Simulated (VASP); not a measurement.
Set up this calculation in VASP 6.6.1, as the native input.

```
Task                   : single point
Functional             : PBE
Potentials or basis    : VASP PAW PBE potentials, release 64 (Ag, O)
Cutoff                 : 520 eV
k mesh                 : 8 × 8 × 5
Occupations            : fermi-dirac, width 0.05 eV
Spin                   : no spin polarisation
Dipole correction      : no
Further INCAR settings : ALGO = Normal; EDIFF = 1e-06; NBANDS = 25
```

The structure of AgO lies in POSCAR:

```
AgO
1.0
    2.8950000000     -1.7500000000      0.0000000000
    2.8950000000      1.7500000000      0.0000000000
   -1.6568900000      0.0000000000      5.2549800000
Ag O
2 2
Direct
    0.0000000000      0.5000000000      0.0000000000
    0.5000000000      0.0000000000      0.5000000000
    0.9650000000      0.0350000000      0.2500000000
    0.0350000000      0.9650000000      0.7500000000
```

These files were run (other wordings do the same):

INCAR

```
  ALGO = Normal
  EDIFF = 1E-6
  ENCUT = 520
  GGA = PE
  ISIF = 2
  ISMEAR = -1
  LASPH = True
  LCHARG = False
  LREAL = False
  LWAVE = False
  NBANDS = 25
  NELM = 80
  PREC = Accurate
  SIGMA = 0.05
```

KPOINTS

```
k-points
0
Gamma
  8 8 5
```

Potentials or basis: VASP PAW PBE potentials, release 64 (Ag, O).

Command:

```sh
$ cat potpaw_PBE.64/Ag/POTCAR potpaw_PBE.64/O/POTCAR > POTCAR
$ mpirun -np 1 vasp_std > vasp.out
```

Results of the run:

```
Pressure               : 13.7 GPa
Largest force          : 1.881 eV/Å
Band gap on the k mesh : none (metal or under the smearing width)
```

Caveat: forces of over 1 eV/Å show positions far from the minimum, so gaps and moduli don't describe the material at rest.

It took 110 s on 1 thread of Intel(R) Xeon(R) Platinum 8375C CPU @ 2.90GHz (Ice Lake), with other jobs on the host, peak memory 0.24 GiB.
